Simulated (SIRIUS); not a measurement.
# CdO (P6_3mc) in SIRIUS: further runs, part 2 of 2

SIRIUS 7.10.0.

**4. Single point, PBE**

sirius.json

```json
{
  "control": {
    "processing_unit": "cpu",
    "verbosity": 2,
    "num_bands_to_print": 27,
    "print_forces": true,
    "print_stress": true
  },
  "parameters": {
    "electronic_structure_method": "pseudopotential",
    "xc_functionals": ["XC_GGA_X_PBE", "XC_GGA_C_PBE"],
    "gk_cutoff": 10.0,
    "pw_cutoff": 28.3,
    "ngridk": [4, 4, 3],
    "shiftk": [0, 0, 0],
    "smearing": "fermi_dirac",
    "smearing_width": 0.0018374661,
    "num_bands": 27,
    "num_mag_dims": 0,
    "num_dft_iter": 100,
    "energy_tol": 1e-08,
    "density_tol": 1e-06
  },
  "iterative_solver": {
    "type": "davidson",
    "min_tolerance": 1e-09,
    "tolerance_scale": [0.1, 0.25]
  },
  "mixer": {
    "type": "anderson",
    "beta": 0.7,
    "max_history": 8
  },
  "settings": {
    "tol_ne": 1e-10
  },
  "unit_cell": {
    "lattice_vectors": [
      [6.885962844246, 0.0, 0.0],
      [-3.442981422218, 5.963418752699, 0.0],
      [0.0, 0.0, 10.825284974432]
    ],
    "atom_coordinate_units": "lattice",
    "atom_types": ["Cd", "O"],
    "atom_files": {
      "Cd": "Cd.json",
      "O": "O.json"
    },
    "atoms": {
      "Cd": [
        [0.3333333333, 0.6666666667, 0.99866152],
        [0.6666666667, 0.3333333333, 0.49866152]
      ],
      "O": [
        [0.3333333333, 0.6666666667, 0.38623848],
        [0.6666666667, 0.3333333333, 0.88623848]
      ]
    }
  }
}
```

Potentials or basis: SSSP 1.3.0 PBE efficiency.

Launch:

```
upf_to_json Cd.pbe-dn-rrkjus_psl.0.3.1.UPF
upf_to_json O.pbe-n-kjpaw_psl.0.1.UPF
OMP_NUM_THREADS=1 sirius.scf --input=sirius.json --output=out.json --task=0
```

The run converged. Its results:

- Free energy: -4460.4018 eV
- Pressure: 3.1 GPa
- Largest force: 0.005 eV/Å
- Band gap on the k mesh: none (metal or under the smearing width)

Forces in eV/Å, atoms in the order of the input:
```
Cd   0.000  0.000 -0.005
Cd   0.000  0.000 -0.005
O    0.000  0.000  0.005
O    0.000  0.000  0.005
```

Stress tensor (GPa, compression positive):
```
3.19 0.00 0.00
0.00 3.19 0.00
0.00 0.00 3.03
```

Levels at points of the mesh, in eV from the Fermi level:
```
           k point  band 15  band 16  band 17  band 18  band 19  band 20  band 21  band 22
(0.00, 0.00, 0.00)    -0.67    -0.26    -0.12    -0.02    -0.02     3.98     6.63    11.65
(0.50, 0.00, 0.00)    -2.30    -1.87    -1.00    -0.78     4.31     5.68     7.05     7.08
```

Caveat: the k mesh is coarse (spacing up to 0.50 Å⁻¹), so the values aren't converged.

**5. Single point, PBE**

Edit sirius.json of step 4 so:

```diff
@@ -4,3 +4,3 @@
     "verbosity": 2,
-    "num_bands_to_print": 27,
+    "num_bands_to_print": 37,
     "print_forces": true,
@@ -11,4 +11,4 @@
     "xc_functionals": ["XC_GGA_X_PBE", "XC_GGA_C_PBE"],
-    "gk_cutoff": 10.0,
-    "pw_cutoff": 28.3,
+    "gk_cutoff": 11.0,
+    "pw_cutoff": 22.0,
     "ngridk": [4, 4, 3],
@@ -17,3 +17,3 @@
     "smearing_width": 0.0018374661,
-    "num_bands": 27,
+    "num_bands": 37,
     "num_mag_dims": 0,
@@ -34,3 +34,4 @@
   "settings": {
-    "tol_ne": 1e-10
+    "tol_ne": 1e-10,
+    "pseudo_grid_cutoff": 6.5
   },
```

Potentials or basis: PseudoDojo 0.5 PBE stringent (scalar relativistic).

Launch:

```
upf_to_json Cd.upf
upf_to_json O.upf
OMP_NUM_THREADS=1 sirius.scf --input=sirius.json --output=out.json --task=0
```

It converged, with:

| Quantity | Value |
| --- | --- |
| Free energy | -10435.1326 eV |
| Pressure | 2.5 GPa |
| Band gap on the k mesh | none (metal or under the smearing width) |

Forces on the atoms (eV/Å):
```
Cd   0.000  0.000 -0.003
Cd   0.000  0.000 -0.003
O    0.000  0.000  0.003
O    0.000  0.000  0.003
```

Stress tensor (GPa, compression positive):
```
2.54 0.00 0.00
0.00 2.54 0.00
0.00 0.00 2.39
```

Levels at points of the mesh, in eV from the Fermi level:
```
           k point  band 22  band 23  band 24  band 25  band 26  band 27  band 28  band 29  band 30  band 31
(0.00, 0.00, 0.00)    -0.66    -0.66    -0.22    -0.10    -0.02    -0.02     4.04     6.66    11.69    11.69
(0.50, 0.00, 0.00)    -3.09    -2.27    -1.83    -0.98    -0.77     4.35     5.71     7.09     7.11     9.02
```

Caveat: the k mesh is coarse (spacing up to 0.50 Å⁻¹), so the values aren't converged.

**6. Single point, PBE**

Edit sirius.json of step 5 so:

```diff
@@ -4,3 +4,3 @@
     "verbosity": 2,
-    "num_bands_to_print": 37,
+    "num_bands_to_print": 27,
     "print_forces": true,
@@ -11,4 +11,4 @@
     "xc_functionals": ["XC_GGA_X_PBE", "XC_GGA_C_PBE"],
-    "gk_cutoff": 11.0,
-    "pw_cutoff": 22.0,
+    "gk_cutoff": 6.7,
+    "pw_cutoff": 20.0,
     "ngridk": [4, 4, 3],
@@ -17,3 +17,3 @@
     "smearing_width": 0.0018374661,
-    "num_bands": 37,
+    "num_bands": 27,
     "num_mag_dims": 0,
@@ -34,4 +34,3 @@
   "settings": {
-    "tol_ne": 1e-10,
-    "pseudo_grid_cutoff": 6.5
+    "tol_ne": 1e-10
   },
```

Potentials or basis: JTH 2.0 PBE (PAW).

Launch:

```
upf_to_json Cd.GGA_PBE-JTH.UPF
upf_to_json O.GGA_PBE-JTH.UPF
OMP_NUM_THREADS=1 sirius.scf --input=sirius.json --output=out.json --task=0
```

It converged, with:

```
Free energy            : -11525.2132 eV
Pressure               : 2.5 GPa
Largest force          : 0.006 eV/Å
Band gap on the k mesh : none (metal or under the smearing width)
```

Forces in eV/Å, atoms in the order of the input:
```
Cd   0.000  0.000 -0.006
Cd   0.000  0.000 -0.006
O    0.000  0.000  0.006
O    0.000  0.000  0.006
```

Stress tensor (GPa, compression positive):
```
2.53 0.00 0.00
0.00 2.53 0.00
0.00 0.00 2.42
```

Levels at points of the mesh, in eV from the Fermi level:
```csv
k point,band 14,band 15,band 16,band 17,band 18,band 19,band 20,band 21,band 22,band 23
"(0.00, 0.00, 0.00)",-0.66,-0.66,-0.25,-0.11,-0.02,-0.02,3.99,6.64,11.65,11.65
"(0.50, 0.00, 0.00)",-3.11,-2.29,-1.85,-0.99,-0.77,4.32,5.70,7.05,7.09,9.01
```

Caveat: the k mesh is coarse (spacing up to 0.50 Å⁻¹), so the values aren't converged.

**7. Overview**

```csv
potentials or basis,cutoff (eV),radial cutoff for the potentials' integrals,gap on the mesh (eV),pressure (GPa),largest force (eV/Å)
PseudoDojo 0.4.1 PBE standard (scalar relativistic),1388,6.5 bohr,none,2.6,-
GBRV 1.5 PBE (ultrasoft),557,-,none,3.3,0.01
SSSP 1.3.0 PBE efficiency,1361,-,none,3.1,0.01
PseudoDojo 0.5 PBE stringent (scalar relativistic),1646,6.5 bohr,none,2.5,-
JTH 2.0 PBE (PAW),611,-,none,2.5,0.01
```

Alike in all rows: task single point; level PBE; no spin polarisation; cell as given; k mesh 4 × 4 × 3; smearing fermi-dirac 0.05 eV; the mesh is coarse, so values aren't converged.

Caveats: all runs use coarse meshes.

Total energies depend on the potentials used, so only differences within one code and one set of settings carry meaning.
